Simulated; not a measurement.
# HgBr (Kuzminite) under changes of volume

One of the cells (30.185 Å³/atom); the others are scaled copies at fixed shape and fractional positions:

```
CELL_PARAMETERS angstrom
-2.33000 2.33000 5.56000
2.33000 -2.33000 5.56000
2.33000 2.33000 -5.56000
ATOMIC_POSITIONS crystal
Hg 0.88400 0.88400 0.00000
Hg 0.11600 0.11600 0.00000
Br 0.65300 0.65300 0.00000
Br 0.34700 0.34700 0.00000
```

- Program: an electronic-structure code
- Functional: r2SCAN
- Potentials or basis: all-electron LAPW, scalar-relativistic
- Cutoff: 299 eV (chosen from the basis error)
- Basis error allowed: 0.002 eV/atom
- k mesh: 8 × 8 × 8
- Occupations: fermi-dirac, width 0.05 eV
- Spin: no spin polarisation

| volume (Å³/atom) | energy over the lowest point (meV/atom) | pressure (GPa) | gap on the mesh (eV) | largest force (eV/Å) |
| --- | --- | --- | --- | --- |
| 28.374 | 30.00 | 4.1 | 2.47 | 0.311 |
| 28.977 | ? | ? | ? | ? |
| 29.581 | 7.58 | 1.9 | 2.38 | 0.054 |
| 30.185 | 2.17 | 1.0 | 2.33 | 0.078 |
| 30.788 | 0.00 | 0.2 | 2.29 | 0.162 |
| 31.392 | 0.74 | -0.5 | 2.24 | 0.256 |
| 31.996 | 4.03 | -1.2 | 2.19 | 0.342 |

What does the run at 28.977 Å³/atom give?

Energy over the lowest point 16.71 meV/atom; pressure 3.0 GPa; gap on the mesh 2.43 eV; largest force 0.177 eV/Å.

Worked out: A Birch-Murnaghan fit of order 3 (a polynomial in V^(-2/3)) to the other rows has its minimum at 30.93 Å³/atom with B0 = V·E''(V) = 38 GPa and B' = 5.3 at fixed shape and positions, which overstates the stiffness. It gives 16.71 meV/atom at 28.977 Å³/atom, against the run's 16.71, and -dE/dV = 3.0 GPa, against 3.0. A straight line through the other rows of the gap, of slope -2.32 eV per unit of ln V, gives 2.42 eV, against the run's 2.43.

Energies are extrapolated to zero smearing.

Caveats: spin-orbit coupling is left out, which moves the levels of the heavy elements.

A mesh can miss the band edges.

Timing: 7 timed runs behind this (r2SCAN single point; inputs of 4 atoms) needed 1.8 to 1.9 min of wall time each (median 1.8 min), on 2 threads of Arm Neoverse V1. Launch command: `dft run input.yaml --threads 2 --pin off --max-ram 8192MiB --backend cpu --events-out ev --progress --plain --runs-dir out`. The hosts were shared, so the times are rough. The program was a development build.
